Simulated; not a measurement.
## InSb (F-43m), symmetry broken, then relaxed

All numbers below come from an electronic-structure code, DFT PBE, scalar-relativistic, plane waves, PAW. Cutoff 420 eV, Γ-centred 10×10×10 k-points, Gaussian smearing of 0.15 eV. No spin polarisation. Energies are free energies at this smearing, counted from the undisturbed cell; pressure is positive in compression.

Zero of the scan (relaxed at this level):

```xyz
2
Lattice="0.0000 3.3174 3.3174 3.3174 0.0000 3.3174 3.3174 3.3174 0.0000" Properties=species:S:1:pos:R:3 pbc="T T T"
In    0.0000    0.0000    0.0000
Sb    4.9761    4.9761    4.9761
```

The atoms are displaced (Å, in the unstrained cell):

| atom | ux | uy | uz |
| --- | --- | --- | --- |
| In1 | -0.028 | 0.024 | -0.006 |
| Sb2 | 0.028 | -0.024 | 0.006 |

Cell and atoms are then relaxed.

**Question.** Does the relaxation return to the undisturbed structure?

**Answer.** Yes (up to a choice of domain or origin): same space group and volume, and an energy 0.0 meV/atom from it. The disturbance itself cost 8.0 meV/atom. The final space group reads F-43m (tolerance 0.05 Å) and the volume changes by -0.12 %.

Final structure:

```xyz
2
Lattice="0.0008 3.3161 3.3155 3.3165 0.0007 3.3156 3.3172 3.3169 -0.0001" Properties=species:S:1:pos:R:3 pbc="T T T"
In    3.3164    0.0008    3.3154
Sb    4.9760    4.9751    4.9734
```

The relaxation, step by step (energy from the first step; small jumps at an unchanged geometry come where the plane waves are selected anew for the new cell):

| step | ΔE (meV/atom) | largest force component (eV/Å) | pressure (GPa) |
| --- | --- | --- | --- |
| 1 | 0.0 | 0.326 | 0.08 |
| 2 | 1.2 | 0.353 | 0.12 |
| 3 | -8.0 | 0.002 | 0.05 |
| 4 | -8.0 | 0.002 | 0.05 |

Frames along the relaxation (Å, eV/Å):

```xyz
2
Lattice="0.000 3.317 3.317 3.317 0.000 3.317 3.317 3.317 0.000" Properties=species:S:1:pos:R:3:forces:R:3 pbc="T T T" step=1
In   -0.028    0.024   -0.006    0.326   -0.269    0.029
Sb    5.004    4.953    4.982   -0.326    0.269   -0.029
2
Lattice="0.008 3.307 3.308 3.322 -0.007 3.323 3.316 3.317 -0.002" Properties=species:S:1:pos:R:3:forces:R:3 pbc="T T T" step=2
In    0.032   -0.026    0.008   -0.353    0.299   -0.136
Sb    4.953    4.989    4.965    0.353   -0.299    0.136
2
Lattice="0.001 3.316 3.315 3.316 0.001 3.316 3.317 3.317 0.000" Properties=species:S:1:pos:R:3:forces:R:3 pbc="T T T" step=3
In    0.000    0.000    0.000    0.001   -0.002   -0.001
Sb    4.976    4.975    4.973   -0.001    0.002    0.001
2
Lattice="0.001 3.316 3.315 3.316 0.001 3.316 3.317 3.317 0.000" Properties=species:S:1:pos:R:3:forces:R:3 pbc="T T T" step=4
In    0.000    0.000    0.000    0.001   -0.002   -0.001
Sb    4.976    4.975    4.973   -0.001    0.002    0.001
```

Wall time of the runs with 2 atoms in the input, where recorded: PBE single point (2 runs), 5.3 to 60 s each; PBE cell relaxation, 4.7 min. They ran on one thread of Intel Xeon Platinum 8259CL (Skylake/Cascade Lake). Launch command: `dft run input.yaml --threads 1 --pin off --max-ram 2560MiB --backend cpu --events-out ev --progress --plain --runs-dir out`. The times give a sense of scale, and aren't a controlled comparison. The hosts were shared, so the times are rough. The program was a development build.
